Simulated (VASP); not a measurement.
# SrP3 (C2/m) in VASP: single point with PBE

Aim: the single point of SrP3 with PBE.

Everything below comes from runs of VASP 6.6.1. Logs are shortened: lines on timing, memory, paths and dates and some standing lists are left out, and cuts for length are marked.

## (1) The structure

It takes space group C2/m (No. 12, monoclinic). The conventional cell has a = 9.231 Å, b = 7.359 Å, c = 5.740 Å, α = 90.00°, β = 113.39°, γ = 90.00°. Around Sr (site symmetry m) lie 10 P at 3.04 to 3.48 Å. P (site symmetry m) has 3 P at 2.21 to 2.29 Å as nearest neighbours. Around P (site symmetry 1) lie 2 P at 2.21 to 2.25 Å.

The cell comes from a database or a generator and needn't be the stable form of this composition.

## (2) Single point, PBE

Contents of INCAR:

```
SYSTEM = SrP3
ALGO = Fast
EDIFF = 1E-7
ENCUT = 520
GGA = PE
ISIF = 2
ISMEAR = 0
LASPH = .TRUE.
LCHARG = .TRUE.
LELF = .TRUE.
LREAL = .FALSE.
LVHAR = .TRUE.
LWAVE = .FALSE.
NBANDS = 35
NELM = 100
PREC = Accurate
SIGMA = 0.01
```

Contents of KPOINTS:

```
k-points
0
G
  6 6 8
  0 0 0
```

Contents of POSCAR:

```
SrP3
1.0
    4.6153202861     -3.6794601638      0.0061720452
    4.6153202861      3.6794601638      0.0061720452
   -2.2855753290      0.0000000000      5.2653524461
Sr P
2 6
Direct
    0.6626257423      0.6626257423      0.8516530376
    0.3373742577      0.3373742577      0.1483469624
    0.9892462418      0.9892462418      0.6918204874
    0.0107537582      0.0107537582      0.3081795126
    0.8850813289      0.3950210159      0.3201617757
    0.6049789841      0.1149186711      0.6798382243
    0.1149186711      0.6049789841      0.6798382243
    0.3950210159      0.8850813289      0.3201617757
```

Potentials or basis: VASP PAW PBE potentials, release 64 (Sr_sv, P).

Run with:

```console
cat potpaw_PBE.64/Sr_sv/POTCAR potpaw_PBE.64/P/POTCAR > POTCAR
mpirun -np 1 vasp_std > vasp.out
```

OUTCAR:

```text
SYSTEM = SrP3
   EDIFF = 1E-7
   ENCUT = 520
   GGA = PE
   ISIF = 2
   ISMEAR = 0
   LASPH = .TRUE.
   LREAL = .FALSE.
   NELM = 100
   PREC = Accurate

 ion  position               nearest neighbor table
   1  0.663  0.663  0.852-   6 3.04   7 3.04   6 3.14   7 3.14   4 3.24   5 3.31   8 3.31   5 3.48
                             8 3.48   3 3.48   2 3.96   3 3.97   3 3.97   2 4.00   2 4.11   2 4.11
   2  0.337  0.337  0.148-   5 3.04   8 3.04   5 3.14   8 3.14   3 3.24   7 3.31   6 3.31   7 3.48
                             6 3.48   4 3.48   1 3.96   4 3.97   4 3.97   1 4.00   1 4.11   1 4.11
   3  0.989  0.989  0.692-   6 2.21   7 2.21   4 2.29   2 3.24   1 3.48   1 3.97   1 3.97
   4  0.011  0.011  0.308-   5 2.21   8 2.21   3 2.29   1 3.24   2 3.48   2 3.97   2 3.97
   5  0.885  0.395  0.320-   4 2.21   7 2.25   2 3.04   2 3.14   1 3.31   1 3.48
   6  0.605  0.115  0.680-   3 2.21   8 2.25   1 3.04   1 3.14   2 3.31   2 3.48
   7  0.115  0.605  0.680-   3 2.21   5 2.25   1 3.04   1 3.14   2 3.31   2 3.48
   8  0.395  0.885  0.320-   4 2.21   6 2.25   2 3.04   2 3.14   1 3.31   1 3.48

  LATTYP: Found a base centered monoclinic cell.
 ALAT       =     9.2306488260
 B/A-ratio  =     0.7972267677
 C/A-ratio  =     0.6218432466
 COS(beta)  =    -0.3969556373

  Lattice vectors:

 A1 = (   4.6153202861,  -3.6794601638,   0.0061720452)
 A2 = (   4.6153202861,   3.6794601638,   0.0061720452)
 A3 = (  -2.2855753290,   0.0000000000,   5.2653524461)

Analysis of symmetry for initial positions (statically):
=====================================================================
 Subroutine PRICEL returns:
 Original cell was already a primitive cell.

 Routine SETGRP: Setting up the symmetry group for a
 base centered monoclinic supercell.

 Subroutine GETGRP returns: Found  4 space group operations
 (whereof  4 operations were pure point group operations)
 out of a pool of  4 trial point group operations.

The static configuration has the point symmetry C_2h.

Analysis of symmetry for dynamics (positions and initial velocities):
=====================================================================
 Subroutine PRICEL returns:
 Original cell was already a primitive cell.

 Routine SETGRP: Setting up the symmetry group for a
 base centered monoclinic supercell.

 Subroutine GETGRP returns: Found  4 space group operations
 (whereof  4 operations were pure point group operations)
 out of a pool of  4 trial point group operations.

The dynamic configuration has the point symmetry C_2h.

 Subroutine INISYM returns: Found  4 space group operations
 (whereof  4 operations are pure point group operations),
 and found     1 'primitive' translations

----------------------------------------------------------------------------------------

                                     Primitive cell

  volume of cell :     178.9351

  direct lattice vectors                    reciprocal lattice vectors
     4.615320286 -3.679460164  0.006172045     0.108271992 -0.135889499  0.046998524
     4.615320286  3.679460164  0.006172045     0.108271992  0.135889499  0.046998524
    -2.285575329  0.000000000  5.265352446    -0.000253833  0.000000000  0.189810626

  length of vectors
     5.902511883  5.902511883  5.740016635     0.179993449  0.179993449  0.189810796

  position of ions in fractional coordinates (direct lattice)
     0.662625742  0.662625742  0.851653038
     0.337374258  0.337374258  0.148346962
     0.989246242  0.989246242  0.691820487
     0.010753758  0.010753758  0.308179513
     0.885081329  0.395021016  0.320161776
     0.604978984  0.114918671  0.679838224
     0.114918671  0.604978984  0.679838224
     0.395021016  0.885081329  0.320161776

  ion indices of the primitive-cell ions
   primitive index   ion index
                 1           1
                 2           2
                 3           3
                 4           4
                 5           5
                 6           6
                 7           7
                 8           8

----------------------------------------------------------------------------------------

 KPOINTS: k-points

Automatic generation of k-mesh.
 Grid dimensions read from file:
 generate k-points for:    6    6    8

 Generating k-lattice:

  Cartesian coordinates                     Fractional coordinates (reciprocal lattice)
     0.018045332 -0.022648250  0.007833087     0.166666667  0.000000000 -0.000000000
     0.018045332  0.022648250  0.007833087     0.000000000  0.166666667 -0.000000000
    -0.000031729  0.000000000  0.023726328     0.000000000  0.000000000  0.125000000

  Length of vectors
     0.029998908  0.029998908  0.023726350

  Shift w.r.t. Gamma in fractional coordinates (k-lattice)
     0.000000000  0.000000000  0.000000000

 Subroutine IBZKPT returns following result:
 ===========================================

 Found     89 irreducible k-points:

 Following reciprocal coordinates:
            Coordinates               Weight
  0.000000  0.000000  0.000000      1.000000
  0.166667  0.000000  0.000000      4.000000
  0.333333 -0.000000 -0.000000      4.000000
  0.500000 -0.000000  0.000000      2.000000
  0.166667  0.166667  0.000000      2.000000
  0.333333  0.166667  0.000000      4.000000
[... 16 lines left out ...]
 -0.333333  0.166667  0.125000      4.000000
 -0.166667  0.166667  0.125000      4.000000
 [... further k-points ...]
   k-points           NKPTS =     89   k-points in BZ     NKDIM =     89   number of bands    NBANDS=     35
   number of dos      NEDOS =    301   number of ions     NIONS =      8
   total plane-waves  NPLWV = 110592
   dimension x,y,z NGX =    48 NGY =   48 NGZ =   48
   dimension x,y,z NGXF=    96 NGYF=   96 NGZF=   96
   ions per type =               2   6
   NGX,Y,Z   is equivalent  to a cutoff of  13.52, 13.52, 13.90 a.u.
   NGXF,Y,Z  is equivalent  to a cutoff of  27.04, 27.04, 27.80 a.u.
 SYSTEM =  SrP3
   PREC   = accura    normal or accurate (medium, high low for compatibility)
   ISTART =      0    job   : 0-new  1-cont  2-samecut
   ICHARG =      2    charge: 1-file 2-atom 10-const
   ISPIN  =      1    spin polarized calculation?
   LNONCOLLINEAR =      F non collinear calculations
   LSORBIT =      F    spin-orbit coupling
   LASPH  =      T    aspherical Exc in radial PAW
   ENCUT  =  520.0 eV  38.22 Ry    6.18 a.u.  10.97 10.97 10.67*2*pi/ulx,y,z
   NELM   =    100;   NELMIN=  2; NELMDL= -5     # of ELM steps
   EDIFF  = 0.1E-06   stopping-criterion for ELM
   LREAL  =      F    real-space projection
   EDIFFG = 0.1E-05   stopping-criterion for IOM
   NSW    =      0    number of steps for IOM
   IBRION =     -1    ionic relax: 0-MD 1-quasi-New 2-CG
   NFREE  =      0    steps in history (QN), initial steepest desc. (CG)
   ISIF   =      2    stress and relaxation
   ISYM   =      2    0-nonsym 1-usesym 2-fastsym
   POTIM  = 0.5000    time-step for ionic-motion
   TEBEG  =    0.0;   TEEND  =   0.0 temperature during run
   PSTRESS=    0.0 pullay stress
   NELECT =      50.0000    total number of electrons
   NUPDOWN=      -1.0000    fix difference up-down
   EMIN   =  10.00;   EMAX   =-10.00  energy-range for DOS
   EFERMI =   0.00;   METHOD = LEGACY
   ISMEAR =     0;   SIGMA  =   0.01  broadening in eV -4-tet -1-fermi 0-gaus
   EFERMI_NEDOS =   21; number of points for ismear=-14 and -15
   IALGO  =     68    algorithm
   IMIX   =      4    mixing-type and parameters
     AMIX     =   0.40;   BMIX     =  1.00
     AMIX_MAG =   1.60;   BMIX_MAG =  1.00
  volume/ion in A,a.u.               =      22.37       150.94
  Fermi-wavevector in a.u.,A,eV,Ry     =   1.070286  2.022547 15.585628  1.145511
  Thomas-Fermi vector in A             =   2.205991
   LORBIT       =      0    0 simple, 1 ext, 2 COOP (PROOUT), +10 PAW based schemes
   GGA     = PE    functional components
   LHFCALC =     F    Hartree Fock is set to
   AEXX    =    0.0000 exact exchange contribution
   IVDW    =     0    specifies the selected vdW correction
   LEPSILON=     F    determine dielectric tensor
   LRPA    =     F    only Hartree local field effects (RPA)
 non-spin polarized calculation
 RMM-DIIS sequential band-by-band and
 Gauss-broadening in eV      SIGMA  =   0.01
  energy-cutoff  :      520.00
  volume of cell :      178.94
 maximum number of plane-waves:      4849
 NGX is ok and might be reduce to    48
   NGX = 21   NGY = 21   NGZ = 21

 number of electron      50.0000002 magnetization

 Free energy of the ion-electron system (eV)
  ---------------------------------------------------
  ext. energy  EPLUGINS =         0.00000000
  ---------------------------------------------------
  free energy    TOTEN  =       -40.86663030 eV

  energy without entropy =      -40.86663011  energy(sigma->0) =      -40.86663021

 E-fermi :   5.6042     XC(G=0):  -9.5494

 val. band max:        5.5796780612   @ k =   0.0000   0.0000   0.3750
 cond. band min:       5.6273967997   @ k =   0.0000   0.0000   0.5000
 fundamental gap:      0.0477187385
 Fermi energy:         5.6042119837

 k-point     1 :       0.0000    0.0000    0.0000
  band No.  band energies     occupation
      1     -30.0963      2.00000
      2     -30.0744      2.00000
      3     -12.2525      2.00000
      4     -12.2204      2.00000
      5     -12.1856      2.00000
      6     -12.1686      2.00000
[... 27 lines left out ...]
     34       9.6251      0.00000
     35       9.8281      0.00000

 k-point     2 :       0.1667    0.0000    0.0000
  band No.  band energies     occupation
      1     -30.0954      2.00000
      2     -30.0753      2.00000
      3     -12.2567      2.00000
      4     -12.2205      2.00000
      5     -12.1905      2.00000
      6     -12.1682      2.00000
[... 27 lines left out ...]
     34       9.3765      0.00000
     35       9.8075      0.00000
[... 796 lines left out ...]
     34       9.3963      0.00000
     35       9.6844      0.00000

 k-point    24 :      -0.1667    0.1667    0.1250
  band No.  band energies     occupation
      1     -30.0935      2.00000
      2     -30.0772      2.00000
      3     -12.2655      2.00000
      4     -12.2168      2.00000
      5     -12.2008      2.00000
      6     -12.1688      2.00000
[... 27 lines left out ...]
     34       9.3587      0.00000
     35       9.5128      0.00000

 [... further k-points ...]

------------------------ aborting loop because EDIFF is reached ----------------------------------------

  FORCE on cell =-STRESS in cart. coord.  units (eV):
  Direction    XX          YY          ZZ          XY          YZ          ZX
  --------------------------------------------------------------------------------------
  -------------------------------------------------------------------------------------
  Total       -0.0038388     -0.2180047     -0.1044705      0.0000000      0.0000000     -0.0432557
  in kB       -0.0343721     -1.9520051     -0.9354244      0.0000000      0.0000000     -0.3873102
  external PRESSURE =      -0.9739339 kB  Pullay stress =       0.0000000 kB

 VOLUME and BASIS-vectors are now :
 -----------------------------------------------------------------------------
  energy-cutoff  :      520.00
  volume of cell :      178.94
      direct lattice vectors                 reciprocal lattice vectors
     4.615320286 -3.679460164  0.006172045     0.108271992 -0.135889499  0.046998524
     4.615320286  3.679460164  0.006172045     0.108271992  0.135889499  0.046998524
    -2.285575329  0.000000000  5.265352446    -0.000253833  0.000000000  0.189810626

 POSITION                                       TOTAL-FORCE (eV/Angst)
 -----------------------------------------------------------------------------------
      4.16994      0.00000      4.49243         0.013014      0.000000      0.015111
      2.77512      0.00000      0.78526        -0.013014      0.000000     -0.015111
      7.55017      0.00000      3.65489        -0.024186      0.000000     -0.039105
     -0.60510      0.00000      1.62281         0.024186      0.000000      0.039105
      5.17633     -1.80316      1.69367         0.003207     -0.027171      0.039110
      1.76874     -1.80316      3.58403        -0.003207     -0.027171     -0.039110
      1.76874      1.80316      3.58403        -0.003207      0.027171     -0.039110
      5.17633      1.80316      1.69367         0.003207      0.027171      0.039110
 -----------------------------------------------------------------------------------
    total drift:                               -0.000000      0.000000      0.000000

  FREE ENERGIE OF THE ION-ELECTRON SYSTEM (eV)
  ---------------------------------------------------
  free  energy   TOTEN  =       -40.8666303002 eV

  energy  without entropy=      -40.8666301142  energy(sigma->0) =      -40.86663021
```

It took 16 min on 1 thread of Intel Xeon 6975P-C (Granite Rapids), shared host; peak memory 0.62 GiB.

Results:

```
Free energy            : -40.8666 eV
Pressure               : -0.1 GPa
Largest force          : 0.048 eV/Å
Band gap on the k mesh : 0.05 eV, indirect (least direct gap 0.22 eV)
```

Forces in eV/Å, atoms in the order of the input:
```
Sr   0.013  0.000  0.015
Sr  -0.013  0.000 -0.015
P   -0.024  0.000 -0.039
P    0.024  0.000  0.039
P    0.003 -0.027  0.039
P   -0.003 -0.027 -0.039
P   -0.003  0.027 -0.039
P    0.003  0.027  0.039
```

Levels at points of the mesh, in eV from the valence-band top:
```csv
k point,band 22,band 23,band 24,band 25,band 26,band 27,band 28,band 29
"(0.00, 0.00, 0.00)",-1.92,-1.91,-1.32,-0.10,0.24,0.76,1.36,2.35
"(0.50, 0.00, 0.00)",-2.91,-2.75,-1.30,-1.19,1.34,1.51,1.72,2.45
"(0.50, 0.50, 0.00)",-2.76,-2.47,-1.45,-1.43,0.09,0.62,0.75,1.46
"(0.00, 0.00, 0.50)",-2.60,-1.87,-1.54,-0.21,0.05,0.93,1.42,1.72
"(0.50, 0.00, 0.50)",-2.41,-2.23,-1.56,-1.28,1.27,1.48,1.53,1.99
"(0.50, 0.50, 0.50)",-2.50,-2.05,-1.95,-1.18,0.49,0.72,1.35,1.96
```

A k mesh can miss the band edges. Expect the measured gap to be larger: semilocal functionals such as PBE lack the derivative discontinuity.
